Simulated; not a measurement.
# Denser forms of CdIn₂O₄

Level of theory: DFT PBE, scalar-relativistic, plane waves, PAW. Cutoff 420 eV, Γ-centred meshes of about 0.25 Å⁻¹ or finer for metals and 0.3 Å⁻¹ for insulators (2π included), Gaussian smearing. No spin polarisation.

These are static total energies at zero pressure. A is the lowest cell of a structure search and has the structure of a cell as deposited in COD; the others are further forms relaxed alike. Coordination counts O atoms around Cd and In (those within 1.25 times the shortest such distance or 1.15 times the sum of covalent radii, 1.27 where that leaves under three; a plus sign parts nearer from farther groups; a slash parts the counts of unlike sites).

```
form           structure                                  conventional cell  coordination  V (Å³/atom)  E over A (meV/atom)
   A  spinel type, Fd-3m                                        a = 9.316 Å    Cd 4, In 6        14.44                    0
   B                Imma              a = 6.464 Å, b = 6.649 Å, c = 9.329 Å  Cd 6, In 4/6        14.32                   75
   C                P2/m  a = 5.595 Å, b = 3.329 Å, c = 5.668 Å, β = 104.0°  Cd 2+4, In 6        14.64                  154
   D                Cmcm            a = 3.215 Å, b = 10.664 Å, c = 10.613 Å  Cd 2+4, In 6        12.99                   93
   E                R-3m                          a = 3.649 Å, c = 27.329 Å    Cd 6, In 5        15.01                  152
```

Q: Which form overtakes A first under pressure, and at about what pressure, if compression is neglected?

A: With H = E + PV and fixed volumes, the enthalpies cross at P = ΔE/(V_A − V), and 1 eV/Å³ = 160.2 GPa. For D: 0.093 eV / 1.45 Å³ = 10 GPa. D comes first. B, C and E are not clearly denser than A, so pressure doesn't help them. The more open form is usually the softer one, so ΔV shrinks under load and the true crossing tends to lie higher; other dense phases may step in before it.

Trial moments fell under 0.15 μB along the way in Imma and R-3m; another start might hold them. With atoms moved at random, A, B and D came back. C and E had no clear such test and can be saddle points. Some candidate types were left out of the draw beforehand, so a known form may be missing.

Wall time of the runs, where recorded: PBE single point (4 runs, 7 to 14 atoms), 16 to 47 s each on one thread; PBE cell relaxation (6 runs, 7 to 14 atoms), 27 s to 8.6 min each on one thread; PBE phonon run, 6.1 min on 3 threads. They ran on Intel Xeon 6975P-C (Granite Rapids). Launch command of the longest: `dft run input.yaml --threads 1 --pin off --max-ram 2560MiB --backend cpu --events-out ev --progress --plain --runs-dir out`. Each time covers all that its run computed. The hosts were shared, and the program was a development build.
